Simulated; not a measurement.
Wanted: the native input for a run.

```
Task                : single point
Functional          : PBE
Potentials or basis : built-in PAW
Cutoff              : 420 eV (not typed: the program's choice for these potentials)
k mesh              : 7 × 7 × 4
Occupations         : gaussian, width 0.015 eV
Spin                : collinear spin, ferromagnetic start
Starting moments    : [7.0, 0.0, 0.0, 0.0, 0.0] μB
```

Crystal: EuCd2Sb2.

```
CELL_PARAMETERS angstrom
4.74392 0.00000 0.00000
-2.37196 4.10836 0.00000
0.00000 0.00000 7.70452
ATOMIC_POSITIONS crystal
Eu 0.00000 0.00000 0.00000
Sb 0.33333 0.66667 0.24559
Sb 0.66667 0.33333 0.75441
Cd 0.33333 0.66667 0.63470
Cd 0.66667 0.33333 0.36530
```

The cell is a database's computed one.

The input as run:

input.yaml

```yaml
crystal:
  lattice:
    - [4.7439215846, 0.0, 0.0]
    - [-2.3719607923, 4.1083566058, 0.0]
    - [0.0, 0.0, 7.70451817]
  atoms:
    - { symbol: Eu, position: [0.0, 0.0, 0.0], spin: 7.0 }
    - { symbol: Sb, position: [0.3333333333, 0.6666666667, 0.24558791] }
    - { symbol: Sb, position: [0.6666666667, 0.3333333333, 0.75441209] }
    - { symbol: Cd, position: [0.3333333333, 0.6666666667, 0.63469581] }
    - { symbol: Cd, position: [0.6666666667, 0.3333333333, 0.36530419] }
hamiltonian:
  xc: pbe
  pseudopotentials: { kind: paw }
magnetization:
  spin_polarized: true
kpoints:
  mp_grid: { grid: [7, 7, 4] }
scf:
  occupations: { method: gaussian, width: 0.015 }
output:
  forces: true
  stress: true
  eigenvalues: true
```

Potentials or basis: built-in PAW.

Run with:

```console
$ dft run input.yaml --threads 2 --pin off --max-ram 5632MiB --backend cpu --events-out ev --progress --plain --runs-dir out
```

It gave:

```json
{
 "Pressure": "0.6 GPa",
 "Largest force": "0.133 eV/Å",
 "Band gap on the k mesh": "none (metal or under the smearing width)",
 "Net moment": "6.97 μB per cell",
 "Absolute moment": "7.14 μB per cell",
 "Site moments": "Eu +6.86; Sb -0.02; Cd -0.00 μB"
}
```

Caveat: spin-orbit coupling is left out, which moves the levels of the heavy elements; a cell with one magnetic atom can't hold antiferromagnetic order, which such compounds often take; without U or exact exchange the f levels are misplaced, which can close gaps and shift moments and volumes.

Wall time 6.5 s on 2 threads of AMD EPYC 9R45 96-Core Processor (Zen 5) (shared host), peak memory 0.81 GiB.
